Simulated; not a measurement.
# CsLuS2: the effect of functional

Crystal: CsLuS2.

```
Lu Cs S
1.0
     1.99402    1.15125    8.04513
    -1.99402    1.15125    8.04513
     0.00000   -2.30249    8.04513
Lu Cs S
1 1 2
Direct
  0.50000 0.50000 0.50000
  0.00000 0.00000 0.00000
  0.22592 0.22592 0.22592
  0.77408 0.77408 0.77408
```

The cell comes from a database or a generator and needn't be the stable form of this composition.

Alike in all runs:

| Item | Value |
| --- | --- |
| Program | unnamed code |
| Task | band structure |
| Potentials or basis | built-in PAW |
| k mesh | 5 × 5 × 5 |
| Occupations | fermi-dirac, width 0.05 eV |
| Spin | no spin polarisation |

| functional | cutoff | gap on the mesh (eV) | pressure (GPa) | largest force (eV/Å) |
| --- | --- | --- | --- | --- |
| LDA | 420 eV (not typed: the program's choice for these potentials) | ? | ? | ? |
| PBEsol | 420 eV (not typed: the program's choice for these potentials) | 2.03 | -1.5 | 0.05 |
| r2SCAN | 500 eV (not typed: the program's choice for these potentials) | 2.53 | 0.3 | 0.09 |
| HSE06 | 420 eV (not typed: the program's choice for these potentials) | 3.12 | 0.8 | 0.17 |

What does the run with functional LDA give?

gap on the mesh 1.92 eV; pressure -3.4 GPa; largest force 0.07 eV/Å.

Caveats: the k mesh misses the band edges, so the gap on the mesh is wider than the one along the path; spin-orbit coupling is left out, which moves the levels of the heavy elements; the PAW data sets come from PBE, with cores solved anew for the run's functional, which leaves a small shift of forces and pressure; the thresholds are loose for stress (some runs).

Wall times with 4 atoms in the input: PBEsol band structure, 7.9 s; LDA band structure, 12 s; r2SCAN band structure, 16 s; HSE06 band structure, 16 min. They ran on 2 threads of Arm Neoverse V1. Launch command: `dft run input.yaml --threads 2 --pin off --max-ram 5632MiB --backend cpu --events-out ev --progress --plain --runs-dir out`. Each time covers all that its run computed. The hosts were shared, so the times are rough. The program was a development build.
